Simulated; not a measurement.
**MnNi3 under changes of volume**

One of the cells (11.596 Å³/atom); the others are scaled copies at fixed shape and fractional positions:

```
Ni Mn
1.0
     3.59300    0.00000    0.00000
     0.00000    3.59300    0.00000
     0.00000    0.00000    3.59300
Ni Mn
3 1
Cartesian
  1.7965 1.7965 0.0000
  1.7965 0.0000 1.7965
  0.0000 1.7965 1.7965
  0.0000 0.0000 0.0000
```

* Program: an electronic-structure code
* Functional: r2SCAN
* Potentials or basis: built-in PAW
* Cutoff: 500 eV (not typed: the program's choice for these potentials)
* k mesh: 7 × 7 × 7
* Occupations: fermi-dirac, width 0.05 eV
* Spin: collinear spin, ferromagnetic start
* Starting moments: [1.0, 1.0, 1.0, 4.0] μB

```csv
volume (Å³/atom),energy over the lowest point (meV/atom),pressure (GPa),moment (μB per cell)
10.900,3.11,4.4,5.36
11.132,0.00,0.3,5.44
11.364,2.38,-3.3,5.53
11.596,?,?,?
11.828,20.87,-9.3,5.70
12.060,36.11,-11.8,5.76
12.292,54.95,-14.1,5.81
```

Problem. What does the run at 11.596 Å³/atom give?

Solution. Energy over the lowest point 9.52 meV/atom; pressure -6.4 GPa; moment 5.62 μB per cell.

Worked out: A Birch-Murnaghan fit of order 3 (a polynomial in V^(-2/3)) to the other rows has its minimum at 11.14 Å³/atom with B0 = V·E''(V) = 176 GPa and B' = 4.1. It gives 9.44 meV/atom at 11.596 Å³/atom, against the run's 9.52, and -dE/dV = -6.4 GPa, against -6.4. A parabola through the other rows of the moment, of slope 0.333 μB per Å³/atom there, gives 5.62 μB, against the run's 5.62.

Energies are extrapolated to zero smearing.

Caveats: the magnetic or orbital state may not be the lowest; the PAW data sets come from PBE, with cores solved anew for the run's functional, which leaves a small shift of forces and pressure.

Timing: 7 timed runs behind this (r2SCAN single point; inputs of 4 atoms) took 22 to 29 s of wall time each (median 24 s), on one thread of Intel Xeon at 2.3 GHz. Launch command: `dft run input.yaml --threads 1 --pin off --max-ram 3584MiB --backend cpu --events-out ev --progress --plain --runs-dir out`. The hosts were shared with other jobs. The program was a development build.
